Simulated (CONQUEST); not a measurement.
The system is ScAs.

```
CELL_PARAMETERS angstrom
3.86363 0.00000 0.00000
0.00000 3.86363 0.00000
0.00000 0.00000 5.46400
ATOMIC_POSITIONS crystal
As 0.00000 0.00000 0.50000
As 0.50000 0.50000 0.00000
Sc 0.00000 0.00000 0.00000
Sc 0.50000 0.50000 0.50000
```

```yaml
Program: CONQUEST 1.3
Task: single point
Functional: PBE
Potentials_or_basis: PseudoDojo NC PBE, SZ, grid cutoff 150 Ha
k_mesh: 7 × 7 × 5
Occupations: fermi-dirac, width 0.05 eV
Spin: no spin polarisation
```

On this cell: pressure 0.5 GPa; largest force zero by symmetry; band gap on the k mesh none (metal or under the smearing width).

The same run follows on a disturbed copy (atoms moved at random, drawn with an rms of 0.05 Å):

```
CELL_PARAMETERS angstrom
3.86363 0.00000 0.00000
0.00000 3.86363 0.00000
0.00000 0.00000 5.46400
ATOMIC_POSITIONS crystal
As 0.49629 0.49252 0.99490
As 0.99629 0.99252 0.49490
Sc 0.49652 0.51229 0.50411
Sc 0.99652 0.01229 0.00411
```

**Question.** What does the disturbed cell give?

**Answer.** The energy (extrapolated to zero smearing) moves by +12.4 meV/atom; pressure 0.8 GPa; largest force 0.545 eV/Å; band gap on the k mesh none (metal or under the smearing width).

Forces on the atoms (eV/Å):
```
As   0.006  0.449  0.308
As   0.006  0.449  0.308
Sc  -0.010 -0.447 -0.288
Sc  -0.010 -0.447 -0.288
```

The forces don't sum to zero, so they hold noise of the program's grid.

Caveats: the atomic basis is small; the basis of atomic orbitals isn't converged, which shifts pressures, moduli and gaps; the run breaks the cell's symmetry a little (some runs).

Timing: two timed runs behind this (PBE single point) took 34 s of wall time each, on one thread of Intel Xeon Platinum 8488C (Sapphire Rapids). Launch command: `OMP_NUM_THREADS=1 Conquest`. The hosts were shared with other jobs, which can slow a run.
